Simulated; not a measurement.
## Choice of functional: ZrPt

```
Zr Pt
1.0
     3.36011    0.00000    0.00000
     0.00000    3.36011    0.00000
     0.00000    0.00000    3.36011
Zr Pt
1 1
Direct
  0.50000 0.50000 0.50000
  0.00000 0.00000 0.00000
```

Atoms are numbered in the order listed.

The cell is the one relaxed in the Materials Project (mp-11554), not relaxed further here; entries there can be hypothetical.

No spin–orbit coupling, which matters for the heavy atoms here.

One fixed cell is solved with several functionals by frozen-core PAW, scalar-relativistically. A positive pressure means that the functional wants a larger cell.

The PAW files were made with PBE; their cores are remade for each functional.

Numerical set-up: a Γ-centred 10×10×10 k mesh, Fermi–Dirac smearing of 0.05 eV, cutoff 420 eV, no spin polarisation.

Cutoffs: PBE 420 eV, LDA 420 eV, PBEsol 420 eV, r²SCAN 500 eV.

| setting | P (GPa) | lowest level at Γ above −25 eV, from the valence-band top or, without a gap, the Fermi level (eV) |
| --- | --- | --- |
| PBE | -0.81 | -8.07 |
| LDA | -10.58 | -8.09 |
| PBEsol | -6.90 | -8.10 |
| r²SCAN | ? | ? |

(1) Fill in "P (GPa)" for the row "r²SCAN".

(2) Give the missing entry: row "r²SCAN", column "lowest level at Γ above −25 eV, from the valence-band top or, without a gap, the Fermi level (eV)".

Answers

(1) -2.87.

(2) -8.55.

Run times: 4 timed runs behind this (inputs of 2 atoms) took 6.2 to 13 s of wall time each, on one thread of Arm Neoverse V2 (where recorded). Launch command: `dft run input.yaml --threads 1 --pin off --max-ram 2048MiB --backend cpu --events-out ev --progress --plain --runs-dir out`. Some hosts were shared, and the program was a development build.
